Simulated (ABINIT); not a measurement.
Input of an ABINIT 10.8.3 (patched build) run:

The input run.abi:

```
# Pseudopotentials
pp_dirpath "./"
pseudos "Fe.GGA_PBE-JTH.xml"

# Structure
acell 3*1.0 Angstrom
rprim
     2.4153734936     0.0000000000     0.0000000000
     1.2012560615     2.3586740141     0.0000000000
     0.0072576999    -0.0001609533     4.2730867543
ntypat 1
znucl 26
natom 2
typat 1 1
xred
     0.1369953700     0.2294846600     0.2499991000
     0.8630046300     0.7705153400     0.7500009000
chkprim 0
chksymtnons 0
tolsym 1.0e-6

# Plane-wave basis
ecut 26.0
pawecutdg 48.0
pawxcdev 0

# k points
kptopt 1
ngkpt 12 11 6
nshiftk 1
shiftk 0.0 0.0 0.0

# Exchange and correlation
ixc -116133

# Bands and occupations
nband 22
occopt 3
tsmear 0.00183747

# Spin
nsppol 2
spinat
     0.0000000000     0.0000000000     3.0000000000
     0.0000000000     0.0000000000     3.0000000000

# SCF cycle
nstep 100
tolvrs 1.0e-9

# Output
iomode 3
prtwf 0
prteig 0
prtebands 0
enunit 1
prtden 1
prtvha 1
prtvclmb 1
prtpot 1
```

Potentials or basis: JTH PAW PBE v2.0.

Launch:

```console
$ abinit run.abi > log 2>&1
```

Q: What does it give for the largest force?

A: 0.075 eV/Å.

Q: What does it give for the net moment?

A: 5.02 μB per cell.

Stress tensor (GPa, compression positive):
```
-12.06  -0.25   0.06
 -0.25 -12.69   0.00
  0.06   0.00 -11.30
```

Caveat: the PAW data sets were made with another functional, which shifts forces and pressure a little.

Run time: the PBEsol single point behind this (2 atoms in its input) took 11 min (wall time) on one thread of Arm Neoverse V2. The host was shared with other jobs, which can slow a run.
